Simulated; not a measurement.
Write the native input for the program that does the following.

* Task: density of states
* Functional: PBE
* Potentials or basis: all-electron PAW datasets made for the crystal
* Cutoff: 480 eV (chosen from the basis error)
* k mesh: 9 × 9 × 5
* Occupations: fermi-dirac, width 0.05 eV
* Spin: no spin polarisation

CuO:

```xyz
4
Lattice="2.8795 0.0000 0.0000 0.0391 2.8793 0.0000 0.0175 0.0172 5.1763" Properties=species:S:1:pos:R:3 pbc="T T T"
Cu    0.0195    1.4396    0.0000
Cu    1.4485    0.0086    2.5882
O     2.8881    0.0177    3.8817
O     0.0479    2.8788    1.2947
```

The cell comes from a database or a generator and needn't be the stable form of this composition.

These files were run (other wordings do the same):

input.yaml

```yaml
crystal:
  lattice:
    - [2.8795009639, 0.0, 0.0]
    - [0.039072758, 2.8792794796, 0.0]
    - [0.0174953863, 0.0172449008, 5.1763391994]
  atoms:
    - { symbol: Cu, position: [0.0, 0.5, 0.0] }
    - { symbol: Cu, position: [0.5, 0.0, 0.5] }
    - { symbol: O, position: [0.99842397, 0.00167178, 0.7498871] }
    - { symbol: O, position: [0.00157603, 0.99832822, 0.2501129] }
kpoints:
  mp_grid: { grid: [9, 9, 5] }
scf:
  occupations: { method: fermi_dirac, width: 0.05 }
hamiltonian:
  xc: pbe
  pseudopotentials: { kind: all_electron, datasets: crystal }
output:
  forces: true
  stress: true
  eigenvalues: true
  dos: { projected: false, de: 0.1, e_range: [-10, 8] }
```

Potentials or basis: all-electron PAW datasets made for the crystal.

Launch:

```bash
$ dft run input.yaml --threads 2 --pin off --max-ram 6144MiB --backend cpu --events-out ev --progress --plain --runs-dir out
```

Results of the run:

```json
{
  "Pressure": "5.8 GPa",
  "Largest force": "0.011 eV/Å",
  "Band gap on the k mesh": "none (metal or under the smearing width)"
}
```

Caveat: the program warned that the printed levels may be off, so bands, gaps and densities of states are rough; the run has no spin polarisation; semilocal functionals often make such compounds metallic where correlation or magnetic order opens a gap, which also shifts bond lengths; the density of states is complete only up to the lowest level of the last band computed.

It took 120 s on 2 threads of Intel(R) Xeon(R) Processor @ 2.50GHz (Skylake/Cascade Lake) (shared host), peak memory 1.3 GiB.
